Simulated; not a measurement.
## ZrCl2: course of a relaxation

Level of theory: DFT PBEsol, scalar-relativistic, plane waves, PAW. Settings: 420 eV cutoff, 12×12×12 k-mesh, Gaussian smearing of 0.02 eV, no spin polarisation.

What was changed: relaxed at 8 GPa.

Other phases may be more stable at this pressure.

Command:

```bash
dft run input.yaml --threads 1 --pin off --max-ram 1331MiB --backend cpu --events-out ev --progress --plain --runs-dir out
```

Input:

```yaml
crystal:
  lattice:
    - [1.6174747921, 0.9338495067, 6.0258708495]
    - [-1.6174747921, 0.9338495067, 6.0258708495]
    - [0.0, -1.8676990133, 6.0258708495]
  atoms:
    - { symbol: Zr, position: [-0.000106009, -0.000106009, -0.000106009] }
    - { symbol: Cl, position: [0.5754212975, 0.5754212975, 0.5754212975] }
    - { symbol: Cl, position: [0.7576847115, 0.7576847115, 0.7576847115] }
basis:
  ecutwfc: 420
kpoints:
  mp_grid: { grid: [12, 12, 12] }
hamiltonian:
  xc: pbesol
scf:
  occupations: { method: gaussian, width: 0.02 }
output:
  forces: true
  stress: true
  eigenvalues: true
relax:
  adjacent_minimum: "off"
  f_tol: 0.008
  max_steps: 50
  cell: { stress_tol: 0.08, p_target: 8.0 }
```

F is the free energy. Steps run on the plane waves of an earlier cell, but the last one, and at times one on the way, on a freshly chosen basis, so a repeated geometry can differ a little in energy. The relaxation lowers the enthalpy F + PV at the target pressure, so F itself can rise.

Steps:

```
step F − F(1) (eV) largest force component (eV/Å) V (Å³/atom) P (GPa)
   1         0.0000                           0.857       18.204    13.00
   2         0.0650                           0.682       17.726     8.64
   3        -0.1070                           0.095       18.529     7.20
   4        -0.0846                           0.011       18.350     7.82
   5        -0.0791                           0.006       18.313     8.04
   6        -0.0792                           0.006       18.313     8.04
```

Relaxed structure:

```
CELL_PARAMETERS angstrom
1.63474 0.94381 5.93460
-1.63474 0.94381 5.93460
0.00000 -1.88763 5.93460
ATOMIC_POSITIONS crystal
Zr 0.99992 0.99992 0.99992
Cl 0.57166 0.57166 0.57166
Cl 0.76142 0.76142 0.76142
```

It takes space group R3m (No. 160, trigonal). Conventional cell: a = 3.269 Å, b = 3.269 Å, c = 17.804 Å, α = 90.00°, β = 90.00°, γ = 120.00°. Zr (site symmetry 3m) is surrounded by 6 Cl at 2.53 Å. Around Cl (site symmetry 3m) lie 3 Zr at 2.53 Å. Cl (site symmetry 3m) is surrounded by 3 Zr at 2.53 Å.

The run converged. The run took 3.4 min on 1 thread of Arm Neoverse N1 (shared host), peak memory 0.5 GiB.